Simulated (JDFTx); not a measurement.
# BaFeO3 (Pm-3m) in JDFTx: relaxation of cell and atoms with PBEsol

Aim: the relaxation of cell and atoms of BaFeO3 with PBEsol.

Program: JDFTx 1.7.0 (patched build). These are calculated values, not measurements. Logs are shortened: lines on timing, memory, paths and dates and some standing lists are left out, and cuts for length are marked. The log counts tension as positive stress, the text compression.

### Step 1. The crystal as given

It takes space group Pm-3m (No. 221, cubic). The conventional cell has a = 4.020 Å, b = 4.020 Å, c = 4.020 Å, α = 90.00°, β = 90.00°, γ = 90.00°. Ba (site symmetry m-3m) is surrounded by 12 O at 2.84 Å. Fe (site symmetry m-3m) has 6 O at 2.01 Å as nearest neighbours. O (site symmetry 4/mmm) has 2 Fe at 2.01 Å as nearest neighbours.

### Step 2. Relaxation of cell and atoms, PBEsol, collinear spin, ferromagnetic start

Input file BaFeO3.in:

```
lattice Cubic 7.5966990210
coords-type Lattice
ion Ba     0.0000000000     0.0000000000     0.0000000000 1
ion Fe     0.5000000000     0.5000000000     0.5000000000 1
ion O      0.5000000000     0.0000000000     0.5000000000 1
ion O      0.0000000000     0.5000000000     0.5000000000 1
ion O      0.5000000000     0.5000000000     0.0000000000 1

ion-species pseudo/Ba.upf
ion-species pseudo/Fe.upf
ion-species pseudo/O.upf
elec-cutoff 45 360
elec-ex-corr gga-PBEsol
kpoint-folding 3 3 3
elec-smearing Fermi 0.0018374661
elec-n-bands 32
spintype z-spin
initial-magnetic-moments Fe 3
elec-initial-magnetization 3 no
electronic-SCF nIterations 100 energyDiffThreshold 1e-09
electronic-minimize nIterations 30 energyDiffThreshold 1e-7
forces-output-coords Cartesian
lattice-minimize nIterations 40 energyDiffThreshold 1e-6

dump-name run.$VAR
dump End Ecomponents EigStats BandEigs Kpoints Forces Stress
```

Potentials or basis: PseudoDojo-SR-PBEsol-0.4.1-standard with smoothed tails.

Run with:

```sh
jdftx -c 1 -i BaFeO3.in -o BaFeO3.out
```

What it wrote:

```text
*************** JDFTx 1.7.0 (patched build) ***************

Input parsed successfully to the following command list (including defaults):
[... the input with its defaults ...]

---------- Setting up symmetries ----------

Found 48 point-group symmetries of the bravais lattice
Found 48 space-group symmetries with basis
Applied RMS atom displacement 0 bohrs to make symmetries exact.

---------- Initializing the Grid ----------
R =
[       7.5967            0            0  ]
[            0       7.5967            0  ]
[            0            0       7.5967  ]
unit cell volume = 438.404
G =
[   0.827094          0          0  ]
[          0   0.827094          0  ]
[          0          0   0.827094  ]
Minimum fftbox size, Smin = [  68  68  68  ]
Chosen fftbox size, S = [  70  70  70  ]

---------- Initializing tighter grid for wavefunction operations ----------
R =
[       7.5967            0            0  ]
[            0       7.5967            0  ]
[            0            0       7.5967  ]
unit cell volume = 438.404
G =
[   0.827094          0          0  ]
[          0   0.827094          0  ]
[          0          0   0.827094  ]
Minimum fftbox size, Smin = [  48  48  48  ]
Chosen fftbox size, S = [  48  48  48  ]

---------- Exchange Correlation functional ----------
Initalized PBEsol GGA exchange.
Initalized PBEsol GGA correlation.

---------- Setting up pseudopotentials ----------
Width of ionic core gaussian charges (only for fluid interactions / plotting) set to 0

Reading pseudopotential file 'pseudo/Ba.upf':
  'Ba' pseudopotential, 'PBESOL' functional
  Generated using ONCVPSP code by D. R. Hamann
  10 valence electrons, 3 orbitals, 6 projectors, 1001 radial grid points, with lMax = 2
    5S    l: 0   occupation:  2.0   eigenvalue: -1.238581
    5P    l: 1   occupation:  6.0   eigenvalue: -0.688736
    6S    l: 0   occupation:  2.0   eigenvalue: -0.119319
  Core radius for overlap checks: 2.08 bohrs.

Reading pseudopotential file 'pseudo/Fe.upf':
  'Fe' pseudopotential, 'PBESOL' functional
  Generated using ONCVPSP code by D. R. Hamann
  16 valence electrons, 4 orbitals, 6 projectors, 1001 radial grid points, with lMax = 2
    3S    l: 0   occupation:  2.0   eigenvalue: -3.445850
    3P    l: 1   occupation:  6.0   eigenvalue: -2.202177
    3D    l: 2   occupation:  6.0   eigenvalue: -0.276701
    4S    l: 0   occupation:  2.0   eigenvalue: -0.195171
  Core radius for overlap checks: 1.56 bohrs.

Reading pseudopotential file 'pseudo/O.upf':
  'O' pseudopotential, 'PBESOL' functional
  Generated using ONCVPSP code by D. R. Hamann
  6 valence electrons, 2 orbitals, 5 projectors, 936 radial grid points, with lMax = 2
    2S    l: 0   occupation:  2.0   eigenvalue: -0.874950
    2P    l: 1   occupation:  4.0   eigenvalue: -0.329796
  Core radius for overlap checks: 1.39 bohrs.

Initialized 3 species with 5 total atoms.

Folded 1 k-points by 3x3x3 to 27 k-points.

---------- Setting up k-points, bands, fillings ----------
Reduced to 4 k-points under symmetry.
Computing the number of bands and number of electrons
Calculating initial fillings.
nElectrons:  44.000000   nBands: 32   nStates: 8

----- Setting up reduced wavefunction bases (one per k-point) -----
average nbasis = 6322.556 , ideal nbasis = 6321.025

---------- Setting up ewald sum ----------
Optimum gaussian width for ewald sums = 2.317608 bohr.
[... 22 lines left out ...]

-------- Electronic minimization -----------
Will mix electronic density at each iteration.
	FillingsUpdate:  mu: +0.430905944  nElectrons: 44.000000  magneticMoment: [ Abs: 3.54392  Tot: +3.48387 ]
	FillingsUpdate:  mu: +0.418479866  nElectrons: 44.000000  magneticMoment: [ Abs: 3.54392  Tot: +3.48387 ]
SCF: Cycle:  0   F: -195.571142908217666   dF: -1.146e-01   |Residual|: 3.685e-01   |deigs|: 1.296e-01
	FillingsUpdate:  mu: +0.384353101  nElectrons: 44.000000  magneticMoment: [ Abs: 3.60103  Tot: +3.48444 ]
SCF: Cycle:  1   F: -195.625715204243164   dF: -5.457e-02   |Residual|: 2.353e-01   |deigs|: 4.194e-02
	FillingsUpdate:  mu: +0.359228488  nElectrons: 44.000000  magneticMoment: [ Abs: 3.85016  Tot: +3.68132 ]
SCF: Cycle:  2   F: -195.579410191777754   dF: +4.631e-02   |Residual|: 2.816e-01   |deigs|: 2.937e-02
	FillingsUpdate:  mu: +0.366998443  nElectrons: 44.000000  magneticMoment: [ Abs: 3.94645  Tot: +3.81369 ]
SCF: Cycle:  3   F: -195.679558120098989   dF: -1.001e-01   |Residual|: 1.073e-01   |deigs|: 1.807e-02
	FillingsUpdate:  mu: +0.363700649  nElectrons: 44.000000  magneticMoment: [ Abs: 4.01712  Tot: +3.89578 ]
SCF: Cycle:  4   F: -195.687042254038460   dF: -7.484e-03   |Residual|: 5.058e-02   |deigs|: 3.549e-03
	FillingsUpdate:  mu: +0.358353439  nElectrons: 44.000000  magneticMoment: [ Abs: 4.03311  Tot: +3.91371 ]
SCF: Cycle:  5   F: -195.690558925113066   dF: -3.517e-03   |Residual|: 1.872e-02   |deigs|: 4.438e-03
	FillingsUpdate:  mu: +0.358071792  nElectrons: 44.000000  magneticMoment: [ Abs: 4.01165  Tot: +3.89198 ]
[... 53 lines left out ...]
# Energy components:
   Eewald =     -129.2610741371917413
       EH =       61.6435604452764565
     Eloc =     -183.9994125031691112
      Enl =      -11.0270558850066500
      Exc =      -36.5146875729550331
 Exc_core =        7.1938591757082877
       KE =       96.2746074128532712
-------------------------------------
     Etot =     -195.6902030644845638
       TS =        0.0006768181857538
-------------------------------------
        F =     -195.6908798826703162

LatticeMinimize: Iter:   0  F: -195.690879882670316  |grad|_K:  3.981e-02

#--- Lowdin population analysis ---
# oxidation-state Ba +1.731
# magnetic-moments Ba +0.014
# oxidation-state Fe +1.479
# magnetic-moments Fe +3.234
# oxidation-state O -0.932 -0.932 -0.932
# magnetic-moments O +0.205 +0.205 +0.205
[... 20 lines left out ...]
	FillingsUpdate:  mu: +0.363146928  nElectrons: 44.000000  magneticMoment: [ Abs: 3.96588  Tot: +3.84160 ]
SCF: Cycle:  8   F: -195.692406158371398   dF: -1.297e-07   |Residual|: 1.154e-04   |deigs|: 1.328e-05
	FillingsUpdate:  mu: +0.363137552  nElectrons: 44.000000  magneticMoment: [ Abs: 3.96553  Tot: +3.84114 ]
SCF: Cycle:  9   F: -195.692406173115813   dF: -1.474e-08   |Residual|: 7.281e-05   |deigs|: 8.415e-06
	FillingsUpdate:  mu: +0.363140341  nElectrons: 44.000000  magneticMoment: [ Abs: 3.96548  Tot: +3.84109 ]
SCF: Cycle: 10   F: -195.692406178378377   dF: -5.263e-09   |Residual|: 3.415e-05   |deigs|: 3.060e-06
	FillingsUpdate:  mu: +0.363142248  nElectrons: 44.000000  magneticMoment: [ Abs: 3.96554  Tot: +3.84117 ]
SCF: Cycle: 11   F: -195.692406180868147   dF: -2.490e-09   |Residual|: 6.670e-06   |deigs|: 1.547e-06
	FillingsUpdate:  mu: +0.363142699  nElectrons: 44.000000  magneticMoment: [ Abs: 3.96555  Tot: +3.84119 ]
SCF: Cycle: 12   F: -195.692406181035381   dF: -1.672e-10   |Residual|: 4.262e-06   |deigs|: 3.733e-07
	FillingsUpdate:  mu: +0.363142515  nElectrons: 44.000000  magneticMoment: [ Abs: 3.96554  Tot: +3.84118 ]
SCF: Cycle: 13   F: -195.692406181126842   dF: -9.146e-11   |Residual|: 2.275e-06   |deigs|: 2.111e-07
SCF: Converged (|Delta E|<1.000000e-09 for 2 iters).

Setting wave functions to eigenvectors of Hamiltonian
LatticeMinimize: 	Wolfe criterion not satisfied: alpha: 1  (E-E0)/|gdotd0|: -0.96328  gdotd/gdotd0: 0.92601 (taking cubic step)

-------- Electronic minimization -----------
Will mix electronic density at each iteration.
	FillingsUpdate:  mu: +0.363142515  nElectrons: 44.000000  magneticMoment: [ Abs: 3.89399  Tot: +3.77188 ]
	FillingsUpdate:  mu: +0.376460371  nElectrons: 44.000000  magneticMoment: [ Abs: 3.96484  Tot: +3.84118 ]
SCF: Cycle:  0   F: -195.691294381040080   dF: +3.326e-03   |Residual|: 4.630e-02   |deigs|: 8.876e-04
	FillingsUpdate:  mu: +0.370219348  nElectrons: 44.000000  magneticMoment: [ Abs: 3.95931  Tot: +3.83070 ]
SCF: Cycle:  1   F: -195.648150390687761   dF: +4.314e-02   |Residual|: 1.865e-01   |deigs|: 9.356e-03
	FillingsUpdate:  mu: +0.373239002  nElectrons: 44.000000  magneticMoment: [ Abs: 3.94960  Tot: +3.83339 ]
SCF: Cycle:  2   F: -195.694879077058317   dF: -4.673e-02   |Residual|: 2.549e-02   |deigs|: 6.630e-03
	FillingsUpdate:  mu: +0.373127185  nElectrons: 44.000000  magneticMoment: [ Abs: 3.92745  Tot: +3.80766 ]
SCF: Cycle:  3   F: -195.694856424189140   dF: +2.265e-05   |Residual|: 2.567e-02   |deigs|: 1.898e-04
	FillingsUpdate:  mu: +0.372858341  nElectrons: 44.000000  magneticMoment: [ Abs: 3.89993  Tot: +3.77343 ]
SCF: Cycle:  4   F: -195.694679862001692   dF: +1.766e-04   |Residual|: 2.782e-02   |deigs|: 2.690e-04
	FillingsUpdate:  mu: +0.373209385  nElectrons: 44.000000  magneticMoment: [ Abs: 3.75303  Tot: +3.58693 ]
SCF: Cycle:  5   F: -195.695066902249010   dF: -3.870e-04   |Residual|: 1.215e-02   |deigs|: 1.626e-03
	FillingsUpdate:  mu: +0.374113984  nElectrons: 44.000000  magneticMoment: [ Abs: 3.79018  Tot: +3.64080 ]
[... 92 lines left out ...]
	FillingsUpdate:  mu: +0.464236784  nElectrons: 44.000000  magneticMoment: [ Abs: 3.55201  Tot: +3.45757 ]
SCF: Cycle:  8   F: -195.694085517387521   dF: -1.321e-06   |Residual|: 2.643e-04   |deigs|: 5.947e-05
	FillingsUpdate:  mu: +0.464220401  nElectrons: 44.000000  magneticMoment: [ Abs: 3.55174  Tot: +3.45730 ]
SCF: Cycle:  9   F: -195.694085522882204   dF: -5.495e-09   |Residual|: 8.563e-05   |deigs|: 1.211e-05
	FillingsUpdate:  mu: +0.464220313  nElectrons: 44.000000  magneticMoment: [ Abs: 3.55178  Tot: +3.45728 ]
SCF: Cycle: 10   F: -195.694085530392158   dF: -7.510e-09   |Residual|: 3.495e-05   |deigs|: 3.323e-06
	FillingsUpdate:  mu: +0.464221722  nElectrons: 44.000000  magneticMoment: [ Abs: 3.55178  Tot: +3.45728 ]
SCF: Cycle: 11   F: -195.694085531609943   dF: -1.218e-09   |Residual|: 1.986e-05   |deigs|: 1.958e-06
	FillingsUpdate:  mu: +0.464223831  nElectrons: 44.000000  magneticMoment: [ Abs: 3.55178  Tot: +3.45729 ]
SCF: Cycle: 12   F: -195.694085532177922   dF: -5.680e-10   |Residual|: 4.624e-06   |deigs|: 2.206e-06
	FillingsUpdate:  mu: +0.464223452  nElectrons: 44.000000  magneticMoment: [ Abs: 3.55178  Tot: +3.45728 ]
SCF: Cycle: 13   F: -195.694085532242894   dF: -6.497e-11   |Residual|: 2.425e-06   |deigs|: 8.928e-07
SCF: Converged (|Delta E|<1.000000e-09 for 2 iters).

Setting wave functions to eigenvectors of Hamiltonian
LatticeMinimize: 	Wolfe criterion not satisfied: alpha: 1  (E-E0)/|gdotd0|: 0.0516194  gdotd/gdotd0: -1.30619 (taking cubic step)

-------- Electronic minimization -----------
Will mix electronic density at each iteration.
	FillingsUpdate:  mu: +0.464223452  nElectrons: 44.000000  magneticMoment: [ Abs: 3.82068  Tot: +3.71903 ]
	FillingsUpdate:  mu: +0.424552817  nElectrons: 44.000000  magneticMoment: [ Abs: 3.55359  Tot: +3.45728 ]
SCF: Cycle:  0   F: -195.652657080081525   dF: +4.201e-02   |Residual|: 1.679e-01   |deigs|: 1.728e-02
	FillingsUpdate:  mu: +0.456525257  nElectrons: 44.000000  magneticMoment: [ Abs: 3.57041  Tot: +3.48046 ]
SCF: Cycle:  1   F: -195.583607309597227   dF: +6.905e-02   |Residual|: 2.869e-01   |deigs|: 3.298e-02
	FillingsUpdate:  mu: +0.425266153  nElectrons: 44.000000  magneticMoment: [ Abs: 3.57831  Tot: +3.48120 ]
[... 10 further cycles ...]
SCF: Cycle: 12   F: -195.701216456806065   dF: -4.323e-10   |Residual|: 3.046e-06   |deigs|: 6.517e-07
	FillingsUpdate:  mu: +0.418859309  nElectrons: 44.000000  magneticMoment: [ Abs: 3.61321  Tot: +3.48100 ]
SCF: Cycle: 13   F: -195.701216456899118   dF: -9.305e-11   |Residual|: 1.140e-06   |deigs|: 3.311e-07
SCF: Converged (|Delta E|<1.000000e-09 for 2 iters).
[... 243 lines left out ...]
# Energy components:
   Eewald =     -133.7549007702149879
       EH =       59.6797894783426415
     Eloc =     -177.7808091668223653
      Enl =      -11.0645781088286075
      Exc =      -36.6516034899069680
 Exc_core =        7.1938594525052126
       KE =       96.6773787558183955
-------------------------------------
     Etot =     -195.7008638491066677
       TS =        0.0003642947551236
-------------------------------------
        F =     -195.7012281438617833

LatticeMinimize: Iter:   5  F: -195.701228143861783  |grad|_K:  2.253e-06  alpha:  1.000e+00  linmin: -1.000e+00
LatticeMinimize: Converged (|Delta F|<1.000000e-06 for 2 iters).

#--- Lowdin population analysis ---
# oxidation-state Ba +1.750
# magnetic-moments Ba +0.017
# oxidation-state Fe +1.424
# magnetic-moments Fe +2.841
# oxidation-state O -0.921 -0.921 -0.921
# magnetic-moments O +0.201 +0.201 +0.201

Dumping 'run.eigStats' ...
	eMin: -2.867314 at state 0 ( [ +0.000000 +0.000000 +0.000000 ] spin 1 )
	HOMO: +0.414920 at state 5 ( [ +0.000000 +0.000000 +0.333333 ] spin -1 )
	mu  : +0.416995
	LUMO: +0.433069 at state 1 ( [ +0.000000 +0.000000 +0.333333 ] spin 1 )
	eMax: +0.923354 at state 7 ( [ +0.333333 +0.333333 +0.333333 ] spin -1 )
	HOMO-LUMO gap: +0.018149
	Optical gap  : +0.032057 at state 1 ( [ +0.000000 +0.000000 +0.333333 ] spin 1 )
Done!
[note: the HOMO, LUMO and gaps printed at the end count levels as full or empty at half filling, so they show a gap where a level is partly filled]
```

Wall time 8.8 min (1 thread of Arm Neoverse V1, shared host); peak memory 0.28 GiB.

The run converged, but some of its settings lie outside the range that counts as converged, so its numbers aren't taken as properties of the crystal.

Results:

```yaml
Free_energy: -5325.3017 eV
Relaxed_volume: 11.73 Å³/atom
Relaxed_cell: a = 3.885 Å, b = 3.885 Å, c = 3.885 Å, α = 90.00°, β = 90.00°, γ = 90.00°
Space_group_after_relaxing_to_0.05_Å: Pm-3m (No. 221)
Energy_gained_by_relaxing: 56.3 meV/atom
Ionic_steps: 6
Pressure_after_relaxing: 0.0 GPa
Band_gap_on_the_k_mesh: none (metal or under the smearing width)
Net_moment: 3.48 μB per cell
Absolute_moment: 3.62 μB per cell
Site_moments: Ba +0.02; Fe +2.84; O +0.20 μB
Loewdin_charges: Ba +1.75; Fe +1.42; O -0.92 e
```

Caveat: the k mesh is coarse (spacing up to 0.52 Å⁻¹), so the values aren't converged; this release of the barium file is off; the plane waves are those of the starting cell, so after so large a change of volume the result is rough; a cell with one magnetic atom can't hold antiferromagnetic order, which such compounds often take; semilocal functionals often make such compounds metallic where correlation or magnetic order opens a gap, which also shifts bond lengths.
